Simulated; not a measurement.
**TePtSe under changes of volume**

One of the cells (23.550 Å³/atom); the others are scaled copies at fixed shape and fractional positions:

```
CELL_PARAMETERS angstrom
3.90767 0.00000 0.00000
-1.95383 3.38414 0.00000
0.00000 0.00000 5.34241
ATOMIC_POSITIONS crystal
Pt 0.33333 0.66667 0.99249
Te 0.00000 0.00000 0.25261
Se 0.66667 0.33333 0.75490
```

The cell comes from a database or a generator and needn't be the stable form of this composition.

```yaml
Program: an electronic-structure code
Functional: PBE
Potentials_or_basis: built-in PAW
Cutoff: "420 eV (not typed: the program's choice for these potentials)"
k_mesh: 8 × 8 × 5
Occupations: fermi-dirac, width 0.05 eV
Spin: no spin polarisation
```

```csv
volume (Å³/atom),energy over the lowest point (meV/atom),pressure (GPa),largest force (eV/Å)
22.137,53.54,9.9,1.123
22.608,28.77,7.0,0.811
23.079,?,?,?
23.550,2.85,2.0,0.264
24.021,0.00,0.0,0.065
24.492,2.89,-1.9,0.204
24.962,10.90,-3.5,0.391
```

What does the run at 23.079 Å³/atom give?

Energy over the lowest point 12.18 meV/atom; pressure 4.4 GPa; largest force 0.525 eV/Å.

Worked out: A Birch-Murnaghan fit of order 3 (a polynomial in V^(-2/3)) to the other rows has its minimum at 24.01 Å³/atom with B0 = V·E''(V) = 100 GPa and B' = 4.9 at fixed shape and positions, which overstates the stiffness. It gives 12.18 meV/atom at 23.079 Å³/atom, against the run's 12.18, and -dE/dV = 4.4 GPa, against 4.4.

Energies are extrapolated to zero smearing.

Caveats: forces of over 1 eV/Å show positions far from the minimum, so gaps and moduli don't describe the material at rest (some runs).

Time and hardware: 7 timed runs behind this (PBE single point; inputs of 3 atoms) needed 3.5 to 4.7 s of wall time each (median 3.7 s), on 2 threads of Intel Xeon at 2.7 GHz. Launch command: `dft run input.yaml --threads 2 --pin off --max-ram 5120MiB --backend cpu --events-out ev --progress --plain --runs-dir out`. The hosts were shared, so the times are rough. The program was a development build.
